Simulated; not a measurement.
# AlCu3: distorted cells

Theory: DFT PBE, scalar-relativistic, plane waves, PAW.

Settings: cutoff 420 eV, Γ-centred mesh 12×12×12 on the computed 4-atom cell, Gaussian smearing of 0.10 eV; no spin polarisation.

Reference cell:

```
CELL_PARAMETERS angstrom
0.00000 2.88801 2.88801
2.88801 0.00000 2.88801
2.88801 2.88801 0.00000
ATOMIC_POSITIONS crystal
Al 0.00000 0.00000 0.00000
Cu 0.50000 0.50000 0.50000
Cu 0.25000 0.25000 0.25000
Cu 0.75000 0.75000 0.75000
```

Each variant moves atoms of this cell by the vectors given, if any (Å), and then applies a symmetric strain (tensor components, Cartesian axes). The reference cell isn't relaxed at this level. Energies are per atom at zero smearing, counted from the reference cell. Pressure is positive in compression.

1. no strain; moves: Cu4 (0.000, 0.090, 0.000)
2. strain (xx yy zz yz xz xy, %) 0.29 0.29 0.29 0.00 0.00 0.00
3. strain (xx yy zz yz xz xy, %) -0.94 -0.94 2.06 0.87 -0.87 0.53; moves: Al1 (0.107, 0.107, 0.000); Cu2 (-0.082, -0.082, 0.000); Cu3 (-0.031, 0.006, 0.030); Cu4 (0.006, -0.031, -0.030)
4. strain (xx yy zz yz xz xy, %) -0.37 -0.37 -0.37 0.00 0.00 0.00
5. strain (xx yy zz yz xz xy, %) 0.69 2.33 2.05 -0.05 0.23 -0.01; moves: Al1 (-0.004, 0.024, -0.017); Cu2 (0.013, 0.002, 0.027); Cu3 (-0.014, -0.004, 0.018); Cu4 (0.004, -0.022, -0.028)
6. strain (xx yy zz yz xz xy, %) 3.03 3.03 3.03 0.00 0.00 0.00
7. strain (xx yy zz yz xz xy, %) 1.86 0.82 -3.16 0.59 0.73 -0.30; moves: Al1 (0.261, -0.198, 0.044); Cu2 (-0.020, 0.155, 0.191); Cu3 (-0.197, -0.026, -0.171); Cu4 (-0.044, 0.070, -0.064)
8. strain (xx yy zz yz xz xy, %) -2.19 0.81 -2.19 0.00 0.00 0.00; moves: Al1 (0.000, 0.050, 0.000); Cu2 (0.000, -0.004, 0.000); Cu3 (0.000, -0.023, 0.000); Cu4 (0.000, -0.023, 0.000)
9. no strain; moves: Al1 (0.000, 0.000, 0.225)
10. strain (xx yy zz yz xz xy, %) -3.70 -3.70 -3.70 0.00 0.00 0.00
11. strain (xx yy zz yz xz xy, %) 0.86 0.86 0.86 0.00 0.00 0.00
12. strain (xx yy zz yz xz xy, %) 0.06 0.06 0.06 -1.00 1.00 -1.00; moves: Cu3 (0.082, -0.082, 0.082); Cu4 (-0.082, 0.082, -0.082)

The reference cell has pressure 5.89 GPa, largest force 0.000 eV/Å and gap none (metal).

```tsv
result	ΔE (meV/atom)	P (GPa)	largest force (eV/Å)
A	6.6	6.21	0.59
B	5.7	7.73	0.00
C	-7.6	2.01	0.00
D	35.4	7.57	0.85
E	40.7	7.61	1.21
F	-3.4	4.53	0.00
G	30.4	12.42	0.61
H	293.7	19.09	3.89
I	131.9	29.24	0.00
J	47.4	7.81	1.69
K	-4.8	-1.11	0.26
L	3.3	-5.82	0.00
```

(1) Which variant gave which result?

## Answers

(1) A is 1, B is 4, C is 11, D is 12, E is 3, F is 2, G is 8, H is 7, I is 10, J is 9, K is 5, L is 6.

Time and hardware: 13 timed runs behind this (PBE single point; inputs of 4 atoms) took 3.2 to 98 s of wall time each (median 8 s), on one thread of Intel Xeon Platinum 8259CL (Skylake/Cascade Lake), where recorded. Some hosts were shared, so the times are rough. The program was a development build.
